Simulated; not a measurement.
A run of the program is set up as follows.

The input input.yaml:

```yaml
crystal:
  lattice:
    - [4.2976524075, 0.0, 0.0]
    - [-2.1488262038, 3.7218761616, 0.0]
    - [0.0, 0.0, 7.0078730001]
  atoms:
    - { symbol: Cd, position: [0.3333333333, 0.6666666667, 0.009644] }
    - { symbol: Cd, position: [0.0, 0.0, 0.490227] }
    - { symbol: Se, position: [0.3333333333, 0.6666666667, 0.625746] }
    - { symbol: S, position: [0.0, 0.0, 0.122382] }
hamiltonian:
  xc: r2scan
  pseudopotentials: { kind: paw }
  dispersion: d3bj
kpoints:
  mp_grid: { grid: [7, 7, 4] }
scf:
  occupations: { method: fermi_dirac, width: 0.05 }
output:
  forces: true
  stress: true
  eigenvalues: true
  write_density: true
  write_potential: true
  elf: true
  volumetric_format: npy
relax:
  f_tol: 0.01
  max_steps: 40
  cell: { stress_tol: 0.05 }
```

Potentials or basis: built-in PAW.

Launch:

```bash
$ dft run input.yaml --threads 2 --pin off --max-ram 5632MiB --backend cpu --events-out ev --progress --plain --runs-dir out
```

**Question.** What does it give for the relaxed cell?

**Answer.** a = 4.226 Å, b = 4.226 Å, c = 6.895 Å, α = 90.00°, β = 90.00°, γ = 120.00°.

**Question.** What does it give for the band gap on the k mesh?

**Answer.** 1.25 eV, direct.

**Question.** Predict the relaxed volume.

**Answer.** 26.67 Å³/atom.

Step by step:
```
step  energy change (eV)  largest force (eV/Å)  volume (Å³)
   1              0.0000                0.0254       112.09
   2             -0.0401                0.1115       104.78
   3             -0.0471                0.0089       106.83
   4             -0.0472                0.0007       106.66
   5             -0.0460                0.0007       106.66
```

Caveat: odd divisions of the mesh miss points on the zone boundary, where band edges often lie, so the gap on the mesh can be too wide; the plane-wave basis is chosen anew once the cell has moved, so the energies of steps on either side of that aren't comparable; the PAW data sets come from PBE, with cores solved anew for the run's functional, which leaves a small shift of forces and pressure; the dispersion damping was fitted for another functional or another form of the correction. r2SCAN opens gaps a little over a GGA but as a rule still falls short of measured ones.

Timing: the r2SCAN+D3(BJ) cell relaxation behind this (4 atoms in its input) took 18 s (wall time) on 2 threads of AMD EPYC 9R45 (Zen 5), with a peak memory of 0.74 GiB. The host was shared, and the program was a development build.
